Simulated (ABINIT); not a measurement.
# HgS (F-43m) in ABINIT: settings compared

Aim: see how the results for HgS move with the level of theory and the settings. Levels: PBEsol, PBE, LDA. Tasks: single point, relaxation of cell and atoms.

Everything below comes from runs of ABINIT 10.8.3 (patched build). Logs are shortened: lines on timing, memory, paths and dates and some standing lists are left out, and cuts for length are marked. The log counts tension as positive stress, the text compression.

## (1) Starting point

The structure is cubic, space group F-43m (No. 216). Conventional cell: a = 5.852 Å, b = 5.852 Å, c = 5.852 Å, α = 90.00°, β = 90.00°, γ = 90.00°. Hg (site symmetry -43m) is surrounded by 4 S at 2.53 Å. S (site symmetry -43m) is surrounded by 4 Hg at 2.53 Å.

Measurements of this composition are mostly on another form, of space group No. 152.

## (2) Single point, PBEsol

run.abi reads:

```
# Pseudopotentials
pp_dirpath "./"
pseudos "Hg.upf, S.upf"

# Structure
acell 3*1.0
rprim
     0.0000000000     5.5290551817     5.5290551817
     5.5290551817     0.0000000000     5.5290551817
     5.5290551817     5.5290551817     0.0000000000
ntypat 2
znucl 80 16
natom 2
typat 1 2
xred
     0.0000000000     0.0000000000     0.0000000000
     0.7500000000     0.7500000000     0.7500000000

# Plane-wave basis
ecut 29.0

# k points
kptopt 1
ngkpt 6 6 6
nshiftk 1
shiftk 0.0 0.0 0.0

# Exchange and correlation
ixc -116133

# Bands and occupations
nband 17
occopt 3
tsmear 0.05 eV

# SCF cycle
nstep 100
tolvrs 1.0e-10

# Output
iomode 3
prtwf 0
prteig 0
prtebands 0
enunit 1
prtden 1
prtvha 1
prtvclmb 1
prtpot 1
prtelf 1
```

Potentials or basis: PseudoDojo NC SR PBEsol v0.4.1 standard.

The run is started by

```bash
> abinit run.abi > log 2>&1
```

run.abo:

```text
.Version 10.8.3 of ABINIT
 Symmetries : space group F-4 3 m (#216); Bravais cF (face-center cubic)
================================================================================
 Values of the parameters that define the memory need of the present run
     intxc =       0    ionmov =       0      iscf =       7    lmnmax =       7
     lnmax =       7     mgfft =      40  mpssoang =       4    mqgrid =    3001
     natom =       2  nloc_mem =       1    nspden =       1   nspinor =       1
    nsppol =       1      nsym =      24    n1xccc =    2501    ntypat =       2
    occopt =       3   xclevel =       2
       mpw =        2553          nfft =       64000          nkpt =          16
================================================================================
================================================================================

--------------------------------------------------------------------------------
------------- Echo of variables that govern the present computation ------------
--------------------------------------------------------------------------------
 -outvars: echo values of preprocessed input variables --------
            acell      1.0000000000E+00  1.0000000000E+00  1.0000000000E+00 Bohr
              amu      2.00590000E+02  3.20660000E+01
             ecut      2.90000000E+01 Hartree
           enunit           1
              ixc     -116133
         kptrlatt        6    0    0      0    6    0      0    0    6
          kptrlen      4.69155890E+01
            natom           2
            nband          17
            ngfft          40      40      40
             nkpt          16
            nstep         100
             nsym          24
           ntypat           2
           occopt           3
        prtebands           0
           prteig           0
           prtelf           1
           prtpot           1
         prtvclmb           1
           prtvha           1
            prtwf           0
            rprim      0.0000000000E+00  5.5290551817E+00  5.5290551817E+00
                       5.5290551817E+00  0.0000000000E+00  5.5290551817E+00
                       5.5290551817E+00  5.5290551817E+00  0.0000000000E+00
          spgroup         216
           tolvrs      1.00000000E-10
           tsmear      1.83746611E-03 Hartree
            typat      1  2
           xangst      0.0000000000E+00  0.0000000000E+00  0.0000000000E+00
                       4.3887749970E+00  4.3887749970E+00  4.3887749970E+00
            xcart      0.0000000000E+00  0.0000000000E+00  0.0000000000E+00
                       8.2935827725E+00  8.2935827725E+00  8.2935827725E+00
             xred      0.0000000000E+00  0.0000000000E+00  0.0000000000E+00
                       7.5000000000E-01  7.5000000000E-01  7.5000000000E-01
            znucl       80.00000   16.00000

================================================================================

 chkinp: Checking input parameters for consistency.

================================================================================
== DATASET  1 ==================================================================

--- !DatasetInfo
iteration_state: {dtset: 1, }
dimensions: {natom: 2, nkpt: 16, mband: 17, nsppol: 1, nspinor: 1, nspden: 1, mpw: 2553, }
cutoff_energies: {ecut:  29.0, pawecutdg:  -1.0, }
electrons: {nelect:   2.60000000E+01, charge:   0.00000000E+00, occopt:   3.00000000E+00, tsmear:   1.83746611E-03, }
meta: {optdriver: 0, ionmov: 0, optcell: 0, iscf: 7, paral_kgb: 0, }
...

 Real(R)+Recip(G) space primitive vectors, cartesian coordinates (Bohr,Bohr^-1):
 R(1)=  0.0000000  5.5290552  5.5290552  G(1)= -0.0904314  0.0904314  0.0904314
 R(2)=  5.5290552  0.0000000  5.5290552  G(2)=  0.0904314 -0.0904314  0.0904314
 R(3)=  5.5290552  5.5290552  0.0000000  G(3)=  0.0904314  0.0904314 -0.0904314
 Unit cell volume ucvol=  3.3805142E+02 bohr^3
 Angles (23,13,12)=  6.00000000E+01  6.00000000E+01  6.00000000E+01 degrees

 getcut: wavevector=  0.0000  0.0000  0.0000  ngfft=  40  40  40
         ecut(hartree)=     29.000   => boxcut(ratio)=   2.11023

--- Pseudopotential description ------------------------------------------------
- pspini: atom type   1  psp file is ./Hg.upf
12 -116133 3 -1 1246                          pspcod,pspxc,lmax,lloc,mmax
     nproj     2     2     2     1

- pspini: atom type   2  psp file is ./S.upf
12 -116133 2 -1 1146                          pspcod,pspxc,lmax,lloc,mmax
     nproj     2     2     2     0

   1.02032259E+03                                ecore*ucvol(ha*bohr**3)
--------------------------------------------------------------------------------

================================================================================

--- !BeginCycle
iteration_state: {dtset: 1, }
solver: {iscf: 7, nstep: 100, nline: 4, wfoptalg: 0, }
tolerances: {tolvrs: 1.00E-10, }
...

     iter   Etot(hartree)      deltaE(h)  residm     vres2
 ETOT  1  -177.39674635827    -1.774E+02 1.094E-01 1.428E+02
 ETOT  2  -177.57713810968    -1.804E-01 3.891E-03 2.887E+01
 ETOT  3  -177.58196132558    -4.823E-03 1.257E-02 6.244E-01
 ETOT  4  -177.58206737300    -1.060E-04 3.992E-04 5.384E-02
 ETOT  5  -177.58207147559    -4.103E-06 7.504E-04 8.716E-03
 ETOT  6  -177.58207195280    -4.772E-07 5.215E-05 3.715E-04
 ETOT  7  -177.58207196990    -1.709E-08 3.105E-05 4.471E-06
 ETOT  8  -177.58207196999    -9.354E-11 1.104E-05 6.632E-07
 ETOT  9  -177.58207197007    -8.339E-11 3.072E-06 1.324E-08
 ETOT 10  -177.58207197008    -2.956E-12 2.248E-06 6.321E-11

 At SCF step   10       vres2   =  6.32E-11 < tolvrs=  1.00E-10 =>converged.

 Compute ELF
--------------------------------------------------------------------------------

 Compute kinetic energy density

 Compute gradient of the electron density
 Electron Localization Function (ELF) [min:0;max:1]
)     Maximum=    8.7763E-01  at reduced coord.    0.8250    0.8250    0.8250
)     Minimum=    2.0499E-08  at reduced coord.    0.7500    0.7500    0.7500
   Integrated=    9.8557E+01

--------------------------------------------------------------------------------
 End of ELF section

 Cartesian components of stress tensor (hartree/bohr^3)
  sigma(1 1)= -1.41425555E-05  sigma(3 2)=  0.00000000E+00
  sigma(2 2)= -1.41425555E-05  sigma(3 1)=  0.00000000E+00
  sigma(3 3)= -1.41425555E-05  sigma(2 1)=  0.00000000E+00

--- !ResultsGS
iteration_state: {dtset: 1, }
comment   : Summary of ground state results
lattice_vectors:
- [  0.0000000,   5.5290552,   5.5290552, ]
- [  5.5290552,   0.0000000,   5.5290552, ]
- [  5.5290552,   5.5290552,   0.0000000, ]
lattice_lengths: [   7.81926,    7.81926,    7.81926, ]
lattice_angles: [ 60.000,  60.000,  60.000, ] # degrees, (23, 13, 12)
lattice_volume:   3.3805142E+02
convergence: {deltae: -2.956E-12, res2:  6.321E-11, residm:  2.248E-06, diffor: null, }
etotal    :  -1.77582072E+02
entropy   :   0.00000000E+00
fermie    :   1.87706675E-01
cartesian_stress_tensor: # hartree/bohr^3
- [ -1.41425555E-05,   0.00000000E+00,   0.00000000E+00, ]
- [  0.00000000E+00,  -1.41425555E-05,   0.00000000E+00, ]
- [  0.00000000E+00,   0.00000000E+00,  -1.41425555E-05, ]
pressure_GPa:   4.1609E-01
xred      :
- [  0.0000E+00,   0.0000E+00,   0.0000E+00, Hg]
- [  7.5000E-01,   7.5000E-01,   7.5000E-01,  S]
cartesian_forces: # hartree/bohr
- [  6.46795758E-30,   6.46795758E-30,  -1.94038727E-29, ]
- [ -6.46795758E-30,  -6.46795758E-30,   1.94038727E-29, ]
force_length_stats: {min:   2.14517885E-29, max:   2.14517885E-29, mean:   2.14517885E-29, }
...

 Integrated electronic density in atomic spheres:
 ------------------------------------------------
 Atom  Sphere_radius  Integrated_density
    1        2.00000         16.51446097
    2        2.00000          3.85059891
================================================================================

 ----iterations are completed or convergence reached----

 Mean square residual over all n,k,spin=   88.794E-10; max=  22.481E-07
 reduced coordinates (array xred) for    2 atoms
       0.000000000000      0.000000000000      0.000000000000
       0.750000000000      0.750000000000      0.750000000000
 rms dE/dt=  9.5385E-29; max dE/dt=  1.3463E-28; dE/dt below (all hartree)
    1       0.000000000000      0.000000000000     -0.000000000000
    2      -0.000000000000     -0.000000000000      0.000000000000

 cartesian coordinates (angstrom) at end:
    1      0.00000000000000     0.00000000000000     0.00000000000000
    2      4.38877499699378     4.38877499699378     4.38877499699378

 cartesian forces (hartree/bohr) at end:
    1      0.00000000000000     0.00000000000000    -0.00000000000000
    2     -0.00000000000000    -0.00000000000000     0.00000000000000
 frms,max,avg= 1.2385196E-29 1.9403873E-29   0.000E+00  0.000E+00  0.000E+00 h/b

 cartesian forces (eV/Angstrom) at end:
    1      0.00000000000000     0.00000000000000    -0.00000000000000
    2     -0.00000000000000    -0.00000000000000     0.00000000000000
 frms,max,avg= 6.3687238E-28 9.9778725E-28   0.000E+00  0.000E+00  0.000E+00 e/A
 length scales=  1.000000000000  1.000000000000  1.000000000000 bohr
              =  0.529177210544  0.529177210544  0.529177210544 angstroms
 Fermi (or HOMO) energy (eV) =   5.10776   Average Vxc (eV)=  -9.90265
 Eigenvalues (   eV  ) for nkpt=  16  k points:
 kpt#   1, nband= 17, wtk=  0.00463, kpt=  0.0000  0.0000  0.0000 (reduced coord)
-109.43211  -57.71989  -57.71989  -57.71989   -8.22544   -2.04947   -2.04947   -2.04947
  -1.12915   -1.12915    4.51039    5.06990    5.06990    5.06990   10.97153   10.97153
  10.97153
 prteigrs : prtvol=0 or 1, do not print more k-points.

--- !EnergyTerms
iteration_state     : {dtset: 1, }
comment             : Components of total free energy in Hartree
kinetic             :  5.15156256467910E+01
hartree             :  5.28906205756988E+01
xc                  : -3.05827675997301E+01
Ewald energy        : -9.90885614767253E+01
psp_core            :  3.01824670687559E+00
local_psp           : -1.62826456767955E+02
non_local_psp       :  7.49125797980843E+00
internal            : -1.77582034935237E+02
'-kT*entropy'       : -3.70348389766291E-05
total_energy        : -1.77582071970076E+02
total_energy_eV     : -4.83225435073933E+03
band_energy         : -2.12954153134727E+01
...

 Cartesian components of stress tensor (hartree/bohr^3)
  sigma(1 1)= -1.41425555E-05  sigma(3 2)=  0.00000000E+00
  sigma(2 2)= -1.41425555E-05  sigma(3 1)=  0.00000000E+00
  sigma(3 3)= -1.41425555E-05  sigma(2 1)=  0.00000000E+00

-Cartesian components of stress tensor (GPa)         [Pressure=  4.1609E-01 GPa]
- sigma(1 1)= -4.16088347E-01  sigma(3 2)=  0.00000000E+00
- sigma(2 2)= -4.16088347E-01  sigma(3 1)=  0.00000000E+00
- sigma(3 3)= -4.16088347E-01  sigma(2 1)=  0.00000000E+00

== END DATASET(S) ==============================================================
================================================================================

 -outvars: echo values of variables after computation  --------
            acell      1.0000000000E+00  1.0000000000E+00  1.0000000000E+00 Bohr
           etotal     -1.7758207197E+02
            fcart      6.4679575795E-30  6.4679575795E-30 -1.9403872739E-29
                      -6.4679575795E-30 -6.4679575795E-30  1.9403872739E-29
            rprim      0.0000000000E+00  5.5290551817E+00  5.5290551817E+00
                       5.5290551817E+00  0.0000000000E+00  5.5290551817E+00
                       5.5290551817E+00  5.5290551817E+00  0.0000000000E+00
           strten     -1.4142555467E-05 -1.4142555467E-05 -1.4142555467E-05
                       0.0000000000E+00  0.0000000000E+00  0.0000000000E+00
           xangst      0.0000000000E+00  0.0000000000E+00  0.0000000000E+00
                       4.3887749970E+00  4.3887749970E+00  4.3887749970E+00
             xred      0.0000000000E+00  0.0000000000E+00  0.0000000000E+00
                       7.5000000000E-01  7.5000000000E-01  7.5000000000E-01
 Calculation completed.
```

Wall time 20 s (1 thread of Arm Neoverse V2, shared host); peak memory 0.08 GiB.

Results:

```
Free energy                                           : -4832.2544 eV
Pressure                                              : 0.4 GPa
Band gap on the k mesh                                : none (metal or under the smearing width)
Valence electrons inside the program's atomic spheres : Hg 16.51; S 3.85
```

Spin-orbit coupling is left out, which matters for the levels of Hg.

## (3) Single point, PBE

run.abi reads:

```
pp_dirpath "./"
pseudos "Hg.upf, S.upf"

acell 4.1377767515 4.1377767515 4.1377767515 Angstrom
rprim
     0.0000000000     0.7071067812     0.7071067812
     0.7071067812     0.0000000000     0.7071067812
     0.7071067812     0.7071067812     0.0000000000
ntypat 2
znucl 80 16
natom 2
typat 1 2
xred
     0.0000000000     0.0000000000     0.0000000000
     0.7500000000     0.7500000000     0.7500000000

ecut 29.0

kptopt 1
ngkpt 6 6 6
nshiftk 1
shiftk 0.0 0.0 0.0

ixc 11

nband 17
occopt 3
tsmear 0.05 eV

nstep 100
tolvrs 1.0e-10

iomode 3
prtwf 0
prtden 0
prteig 0
prtebands 0
enunit 2
```

Potentials or basis: PseudoDojo NC SR PBE v0.4.1 standard.

The run is started by

```bash
> abinit run.abi > log 2>&1
```

It took 24 s on 1 thread of Arm Neoverse V1, shared host; peak memory 0.08 GiB.

The run converged. Its results:

- Free energy: -4834.5228 eV
- Band gap on the k mesh: none (metal or under the smearing width)
- Valence electrons inside the program's atomic spheres: Hg 16.52; S 3.87

Levels at points of the mesh, in eV from the Fermi level:
```
           k point  band 9  band 10  band 11  band 12  band 13  band 14  band 15  band 16  band 17
(0.00, 0.00, 0.00)   -6.22    -6.22    -0.49    -0.04    -0.04    -0.04     5.96     5.96     5.96
(0.50, 0.00, 0.00)   -6.15    -5.81    -5.56    -1.02    -1.02     1.56     6.71     6.71     6.89
(0.50, 0.50, 0.00)   -6.06    -5.79    -4.90    -2.37    -2.37     3.19     3.40     8.47    10.21
```

Caveat: the cutoff is too short for stress, so the log's stress isn't used.

(Continued in part 2 of 2.)
